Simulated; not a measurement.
## Tc: one input, then a changed one

The cell is COD entry 1541062, as deposited and not checked against the literature; nothing was relaxed.

First run: DFT, PBEsol, all-electron LAPW, scalar-relativistic.

Command: `dft run input.yaml --threads 1 --pin off --max-ram 2048MiB --backend cpu --events-out ev --progress --plain --runs-dir out` The run took 67 s on 1 thread of Arm Neoverse V1, on a shared host, peak memory 0.6 GiB.

```yaml
crystal:
  lattice:
    - [2.7400001704, 0.0, 0.0]
    - [-1.3700000852, 2.372909754, 0.0]
    - [0.0, 0.0, 4.398]
  atoms:
    - { symbol: Tc, position: [0.3333333333, 0.6666666667, 0.25] }
    - { symbol: Tc, position: [0.6666666667, 0.3333333333, 0.75] }
kpoints:
  mp_grid: { grid: [17, 17, 9] }
  band_path:
    path:
      - [0.0, 0.0, 0.0]
      - [0.5, 0.0, 0.0]
      - [0.3333333333, 0.3333333333, 0.0]
      - [0.0, 0.0, 0.0]
      - [0.0, 0.0, 0.5]
      - [0.5, 0.0, 0.5]
      - [0.3333333333, 0.3333333333, 0.5]
      - [0.0, 0.0, 0.5]
      - [0.5, 0.0, 0.5]
    npoints: 5
scf:
  occupations: { method: fermi_dirac, width: 0.08 }
hamiltonian:
  xc: pbesol
  pseudopotentials: { kind: all_electron, lapw: { basis_error: 0.001 } }
output:
  forces: true
  stress: true
  eigenvalues: true
```

Result: converged; pressure -6.36 GPa; no gap on the k mesh; 8 SCF iterations.

The input is then changed:

```diff
@@ -22,5 +22,5 @@
     npoints: 5
 scf:
-  occupations: { method: fermi_dirac, width: 0.08 }
+  occupations: { method: gaussian, width: 0.3 }
 hamiltonian:
   xc: pbesol
```

Predict the outcome of the changed run.

It converged; energy at zero smearing +0.5 meV/atom from the first run; pressure -6.19 GPa; no gap on the k mesh; 8 SCF iterations.
